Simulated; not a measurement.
# An elastic constant from a strain scan in H₄C

The calculation used an electronic-structure code, DFT PBE+D3(BJ), scalar-relativistic, plane waves, PAW. Settings: plane waves to 420 eV, k-mesh 6×6×6 (Γ-centred), Gaussian smearing 0.05 eV. No spin polarisation. Energies are free energies at this smearing, counted from the undisturbed cell; pressure is positive in compression.

The undisturbed cell (as given, not relaxed at this level; it stands at 0.5 GPa, and it needn't be the usual structure):

```
H C
1.0
    -2.47892    2.47892    2.47892
     2.47892   -2.47892    2.47892
     2.47892    2.47892   -2.47892
H C
4 1
Direct
  0.00000 0.00000 0.74631
  0.74631 0.00000 0.00000
  0.00000 0.74631 0.00000
  0.25369 0.25369 0.25369
  0.00000 0.00000 0.00000
```

The cell is strained by ε times the Voigt pattern (0, 1, 0, 0, 0, 0) (xx, yy, zz, yz, xz, xy; engineering shear) with fractional coordinates fixed. The cell holds 5 atoms in V0 = 60.93 Å³. The stress column is τ = (1/V0) dE/dε, got from the stress tensor σ (compression positive) at each point as −det(1 + εP) σ : P(1 + εP)⁻¹, with P the pattern as a tensor.

| ε | ΔE (meV/atom) | τ (GPa) |
| --- | --- | --- |
| -0.0600 | 12.038 | -4.809 |
| -0.0450 | 7.171 | -3.711 |
| -0.0300 | 3.550 | -2.627 |
| -0.0150 | 1.164 | -1.558 |
| 0.0000 | 0.000 | -0.499 |
| 0.0150 | 0.016 | 0.544 |
| 0.0300 | 1.224 | 1.571 |
| 0.0450 | 3.586 | 2.582 |
| 0.0525 | 5.218 | 3.081 |
| 0.0600 | ? | ? |

Q: Which combination of elastic constants does this scan measure, and how large is it?

A: For small ε, τ = τ0 + Kε with K = pᵀCp, which for this pattern is C11 in the cubic axes. The parabola through τ at ε = -0.0150, 0 and 0.0150 has slope K = 70 GPa at zero. The energies per cell, E = NΔE, of the wider pair ε = ±0.0300 give K = 2[E(ε₊)/ε₊ − E(ε₋)/ε₋]/[(ε₊ − ε₋)V0] = 70 GPa, in agreement. These are clamped-ion values.

Q: Predict the withheld row at ε = 0.0600 from the harmonic law, and compare.

A: ΔE = V0(τ0 ε + Kε²/2)/N = 7.313 meV/atom and τ = 3.70 GPa. The calculation gives 7.110 meV/atom and 3.58 GPa, a miss of 2.8 % of the harmonic energy, so the harmonic law still holds here.

Forces appear on the atoms along this scan, and letting them relax would lower the energy and soften the response.

Timing: 10 of the runs behind this (PBE+D3(BJ) single point; inputs of 5 atoms) took 1 to 1.8 s of wall time each (median 1.6 s), on one thread (processor not recorded). Launch command: `dft run input.yaml --threads 1 --pin off --max-ram 1228MiB --backend cpu --events-out ev --progress --plain --runs-dir out`. The program was a development build.
